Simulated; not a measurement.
**MnIr: the effect of functional**

The system is MnIr.

```xyz
2
Lattice="2.7076 0.0000 0.0000 0.0000 2.7076 0.0000 0.0000 0.0000 3.6185" Properties=species:S:1:pos:R:3 pbc="T T T"
Ir    0.0000    0.0000    0.0000
Mn    1.3538    1.3538    1.8093
```

The cell isn't the ideal one: volume scaled by 0.98.

Alike in all runs:

- Program: an electronic-structure code
- Task: single point
- Potentials or basis: built-in PAW
- k mesh: 10 × 10 × 7
- Occupations: fermi-dirac, width 0.05 eV
- Spin: collinear spin, ferromagnetic start
- Starting moments: [0.6, 4.0] μB

```tsv
functional	cutoff	pressure (GPa)	moment (μB)
LDA	420 eV (not typed: the program's choice for these potentials)	-24.6	1.19
PBEsol	420 eV (not typed: the program's choice for these potentials)	-16.2	1.47
r2SCAN	500 eV (not typed: the program's choice for these potentials)	?	?
```

**Question.** What does the run with functional r2SCAN give?

**Answer.** Pressure 10.0 GPa; moment 3.16 μB.

Caveats: the PAW data sets come from PBE, with cores solved anew for the run's functional, which leaves a small shift of forces and pressure; the starting moments weren't kept (some runs); the magnetic or orbital state may not be the lowest (some runs).

Runs at the PBE level aren't shown here.

Wall times with 2 atoms in the input: LDA single point, 8.3 s; PBEsol single point, 8.5 s; r2SCAN single point, 16 s. They ran on 2 threads of AMD EPYC (Zen 3). The times give a sense of scale, and aren't a controlled comparison. The hosts were shared, so the times are rough. The program was a development build.
